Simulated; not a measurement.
NbPd3:

```xyz
4
Lattice="-1.9350 1.9350 3.9800 1.9350 -1.9350 3.9800 1.9350 1.9350 -3.9800" Properties=species:S:1:pos:R:3 pbc="T T T"
Pd    0.0000    0.0000    3.9800
Pd    1.9350    0.0000    1.9900
Pd    0.0000    1.9350    1.9900
Nb    0.0000    0.0000    0.0000
```

```yaml
Program: an electronic-structure code
Task: single point
Functional: PBE
Potentials_or_basis: built-in PAW
Cutoff: "420 eV (not typed: the program's choice for these potentials)"
k_mesh: 10 × 10 × 10
Occupations: fermi-dirac, width 0.05 eV
Spin: no spin polarisation
```

On this cell: pressure 10.2 GPa; largest force under 0.003 eV/Å; band gap on the k mesh none (metal or under the smearing width).

The same run follows on a disturbed copy (atoms moved at random, drawn with an rms of 0.05 Å):

```
CELL_PARAMETERS angstrom
-1.93500 1.93500 3.98000
1.93500 -1.93500 3.98000
1.93500 1.93500 -3.98000
ATOMIC_POSITIONS crystal
Pd 0.51623 0.50610 0.01283
Pd 0.25004 0.74811 0.50167
Pd 0.74844 0.25600 0.50711
Nb 0.00589 0.01932 0.03037
```

Task: What does the disturbed cell give?

Result: The energy (extrapolated to zero smearing) moves by +11.7 meV/atom; pressure 10.7 GPa; largest force 0.655 eV/Å; band gap on the k mesh none (metal or under the smearing width).

Forces on the atoms (eV/Å):
```
Pd   0.270 -0.249 -0.542
Pd   0.427  0.132  0.257
Pd  -0.119  0.237  0.176
Nb  -0.578 -0.120  0.108
```

Stress tensor (GPa, compression positive):
```
10.73 -0.12 -0.18
-0.12 10.90  0.15
-0.18  0.15 10.55
```

Timing: of two timed runs behind this (PBE single point; inputs of 4 atoms), the shorter needed 10 s of wall time and the longer 57 s, on 2 threads of Intel Xeon at 2.7 GHz. Launch command: `dft run input.yaml --threads 2 --pin off --max-ram 5120MiB --backend cpu --events-out ev --progress --plain --runs-dir out`. The hosts were shared with other jobs. The program was a development build.
